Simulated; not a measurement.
# SnP3: the cost of one run

Method: DFT, levels as named, plane waves, PAW.

## 1. Starting point

It takes space group R-3m (No. 166, trigonal). Conventional cell: a = 7.378 Å, b = 7.378 Å, c = 10.513 Å, α = 90.00°, β = 90.00°, γ = 120.00°. Sn (site symmetry 3m) has 6 P at 2.66 to 2.92 Å as nearest neighbours. P (site symmetry m) has 2 P at 2.22 Å and 2 Sn at 2.66 to 2.92 Å as nearest neighbours.

Structure file:

```
Sn P
1.0
     3.68925    2.12999    3.50417
    -3.68925    2.12999    3.50417
     0.00000   -4.25998    3.50417
Sn P
2 6
Cartesian
  0.0000 0.0000 2.7080
  0.0000 0.0000 7.8045
  1.9985 -1.1538 6.4771
  0.0000 2.3076 6.4771
  -1.9985 -1.1538 6.4771
  -1.9985 1.1538 4.0354
  1.9985 1.1538 4.0354
  0.0000 -2.3076 4.0354
```

## 2. PBE: cell and atoms

The input, input.yaml:

```yaml
crystal:
  lattice:
    - [3.68925, 2.12998948, 3.50416667]
    - [-3.68925, 2.12998948, 3.50416667]
    - [0.0, -4.25997896, 3.50416667]
  atoms:
    - { symbol: Sn, position: [0.2576, 0.2576, 0.2576] }
    - { symbol: Sn, position: [0.7424, 0.7424, 0.7424] }
    - { symbol: P, position: [0.7967, 0.255, 0.7967] }
    - { symbol: P, position: [0.7967, 0.7967, 0.255] }
    - { symbol: P, position: [0.255, 0.7967, 0.7967] }
    - { symbol: P, position: [0.2033, 0.745, 0.2033] }
    - { symbol: P, position: [0.745, 0.2033, 0.2033] }
    - { symbol: P, position: [0.2033, 0.2033, 0.745] }
  symmetry: { tolerance: 0.0003 }
hamiltonian:
  xc: pbe
  pseudopotentials: { kind: paw, paw: { folder: soft_1 } }
basis:
  ecutwfc: 420
magnetization:
  spin_polarized: false
scf:
  occupations: { method: fermi_dirac, width: 0.1 }
kpoints:
  mp_grid: { grid: [6, 6, 6], shift: [0, 0, 0] }
output:
  forces: true
  stress: true
  eigenvalues: true
relax:
  max_steps: 60
  cell: {}
```

The run is started by

```sh
> dft run input.yaml --threads 2 --pin off --max-ram 5632MiB --backend cpu --events-out ev --progress --plain --runs-dir out
```

**Question.** How long does this run take on 2 threads of AMD EPYC 9R45 (Zen 5), shared host, and how much memory does it need?

About 12 s, with a peak of 0.55 GiB.
